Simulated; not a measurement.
TiS2:

```
CELL_PARAMETERS angstrom
3.41200 0.00000 0.00000
-1.70600 2.95488 0.00000
0.00000 0.00000 5.69500
ATOMIC_POSITIONS crystal
Ti 0.00000 0.00000 0.00000
S 0.66667 0.33333 0.75000
S 0.33333 0.66667 0.25000
```

```yaml
Program: an electronic-structure code
Task: relaxation of cell and atoms
Functional: LDA
Potentials_or_basis: built-in PAW
Cutoff: "420 eV (not typed: the program's choice for these potentials)"
k_mesh: 9 × 9 × 5
Occupations: fermi-dirac, width 0.05 eV
Spin: no spin polarisation
```

At the start: volume 19.14 Å³/atom.

Question: Where does the relaxation end?

Answer: It ends after 5 steps and the volume is 17.23 Å³/atom (-10.0 %); space group P-3m1 (No. 164, to 0.05 Å).

Step by step:
| step | energy change (eV) | largest force (eV/Å) | volume (Å³) |
| --- | --- | --- | --- |
| 1 | 0.0000 | 0.4299 | 57.42 |
| 2 | -0.0792 | 0.3007 | 50.49 |
| 3 | -0.0924 | 0.0669 | 52.23 |
| 4 | -0.0939 | 0.0025 | 51.69 |
| 5 | -0.0933 | 0.0024 | 51.69 |

Final structure:
```
Ti S
1.0
     3.31063    0.00000    0.00000
    -1.65531    2.86709    0.00000
     0.00000    0.00000    5.44582
Ti S
1 2
Direct
  0.00000 0.00000 0.00000
  0.66667 0.33333 0.73850
  0.33333 0.66667 0.26150
```

Caveat: the plane-wave basis is chosen anew once the cell has moved, so the energies of steps on either side of that aren't comparable; the PAW data sets come from PBE, with cores solved anew for the run's functional, which leaves a small shift of forces and pressure.

Cost: the LDA cell relaxation behind this (3 atoms in its input) took 5.4 s of wall time on 2 threads of Intel Xeon Platinum 8259CL (Skylake/Cascade Lake), with a peak memory of 0.42 GiB. The command was `dft run input.yaml --threads 2 --pin off --max-ram 5632MiB --backend cpu --events-out ev --progress --plain --runs-dir out`. The host was shared, and the program was a development build.
